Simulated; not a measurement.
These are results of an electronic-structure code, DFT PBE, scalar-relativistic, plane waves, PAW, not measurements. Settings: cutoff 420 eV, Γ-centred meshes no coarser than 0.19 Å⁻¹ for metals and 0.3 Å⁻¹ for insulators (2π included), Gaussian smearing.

All energies are static (0 K, no zero-point motion). Only the structures computed here compete, so a lower one can exist. The k mesh leaves about 4 meV/atom of noise in metals. Spin–orbit coupling is left out. No run is spin-polarised.

5 distinct structures were compared, and only named types are asked about.

(1) Which is lower for As₂Pt, the CaC2 or the pyrite structure, and by how much?

(2) Which is lower for As₂Pt, the fluorite or the CaC2 structure, and by how much?

(3) Which is lower for As₂Pt, the fluorite or the pyrite structure, and by how much?

Answers

(1) The pyrite structure, by 759 meV/atom. It takes 18.5 Å³/atom against 18.2.

(2) The fluorite structure, by 479 meV/atom. It takes 19.4 Å³/atom against 18.2.

(3) The pyrite structure, by 280 meV/atom. It takes 18.5 Å³/atom against 19.4.

Cost: 7 of the runs behind this (PBE cell relaxation) needed 3.1 s to 4.5 min of wall time each (median 73 s), on 1 to 4 threads of Arm Neoverse V1 (where recorded). Some hosts were shared, and the program was a development build.
